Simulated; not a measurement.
A plane-wave DFT run (scalar-relativistic PAW potentials unless the input names others): input and command.

```yaml
crystal:
  lattice:
    - [5.4700937543, 5.4700937543, -5.4700937543]
    - [-5.4700937543, 5.4700937543, 5.4700937543]
    - [5.4700937543, -5.4700937543, 5.4700937543]
  atoms:
    - { symbol: Te, position: [0.5001591191, 0.7495493, 1.000605289], spin: 0.2 }
    - { symbol: Si, position: [0.2445418662, 0.7495058713, 0.2509628335] }
    - { symbol: Si, position: [0.0002091806, 0.7495161203, 0.5006493685] }
    - { symbol: Si, position: [0.5001469588, 0.9998893209, 0.7448984282] }
    - { symbol: Si, position: [0.7506054825, 0.7495184837, 0.7449686662] }
    - { symbol: Si, position: [0.244744419, 1.000111769, 1.0006827716] }
    - { symbol: Si, position: [0.0062717923, 0.0049957793, 0.256081439] }
    - { symbol: Si, position: [0.5002683641, 0.2496325802, 0.5006847802] }
    - { symbol: Si, position: [0.7557814824, 0.0051478138, 0.5065619895] }
    - { symbol: Si, position: [0.2496545215, 0.2434516124, 0.7499447944] }
    - { symbol: Si, position: [0.0001531047, 0.2494104104, 0.0005150468] }
    - { symbol: Si, position: [0.5001202194, 0.4938768344, 0.2509125451] }
    - { symbol: Si, position: [0.7557459032, 0.2555935394, 0.2560328733] }
    - { symbol: Si, position: [0.2497656497, 0.4991133345, 0.4945058787] }
    - { symbol: Si, position: [-0.0058492187, 0.4989440113, 0.7500381115] }
    - { symbol: Si, position: [0.7508315402, 0.4940794036, 0.0006781399] }
    - { symbol: Si, position: [0.2204864611, 0.4697922516, 0.7207657681], spin: 0.2 }
    - { symbol: Si, position: [0.0006754243, 0.4979156253, 0.0005100642] }
    - { symbol: Si, position: [0.7517242174, 0.5015679443, 0.252112258] }
    - { symbol: Si, position: [0.2486219744, 0.7494967103, 0.5009316583] }
    - { symbol: Si, position: [0.5001852839, 0.4980232452, 0.5009595123] }
    - { symbol: Si, position: [0.000685119, 0.7495509415, 0.7491819702] }
    - { symbol: Si, position: [0.7798812105, 0.7495184254, 0.0005241058], spin: 0.2 }
    - { symbol: Si, position: [0.2522972393, 0.0011219595, 0.2521666309] }
    - { symbol: Si, position: [0.5001610054, 0.7495230573, 0.2804949683], spin: 0.2 }
    - { symbol: Si, position: [-0.0003204615, -0.0025414297, 0.5000177796] }
    - { symbol: Si, position: [0.7516752124, 0.0010114203, 0.7524413086] }
    - { symbol: Si, position: [0.2486088682, 0.249926199, 0.0004008643] }
    - { symbol: Si, position: [0.5002153237, 0.0293112629, 0.00051727], spin: 0.2 }
    - { symbol: Si, position: [-0.0002148696, 0.2490438456, 0.2486303221] }
    - { symbol: Si, position: [0.7481762649, 0.2490742357, 0.4999818107] }
    - { symbol: Si, position: [0.5002914829, 0.2500281719, 0.7491847657] }
  host:
    lattice:
      - [0.0, 2.7350468771, 2.7350468771]
      - [2.7350468771, 0.0, 2.7350468771]
      - [2.7350468771, 2.7350468771, 0.0]
    atoms:
      - { symbol: Si, position: [0.75, 0.75, 0.75] }
      - { symbol: Si, position: [0.5, 0.5, 0.5] }
total_charge: 1
basis:
  ecutwfc: 420
  xc_grid: 2
kpoints:
  Mp_grid: { grid: [3, 3, 3], shift: [0.0, 0.0, 0.0] }
hamiltonian:
  xc: pbe
scf:
  occupations: { method: gaussian, width: 0.01 }
  max_iter: 100
output:
  forces: true
  eigenvalues: true
magnetization:
  spin_polarized: true
```

```bash
dft run input.yaml --threads 4 --pin off --max-ram 8192MiB --backend cpu --events-out ev --progress --plain --runs-dir out
```

Question: What is wrong with this input?

Answer: The program refuses it, because of a misspelt key (the key kpoints.mp_grid typed as Mp_grid). With the key spelt rightly it is accepted.

Abridged log:
```
Error: YAML parse error: error: line 52 column 3: unknown field `Mp_grid`, expected one of mp_grid, list, band_path, initial_grid, further_shifts
  --> <input>:52:3
   |
50 |   xc_grid: 2
51 | kpoints:
52 |   Mp_grid: { grid: [3, 3, 3], shift: [0.0, 0.0, 0.0] }
   |   ^ unknown field `Mp_grid`, expected one of mp_grid, list, band_path, initial_grid, further_shifts
53 | hamiltonian:
54 |   xc: pbe
   |
```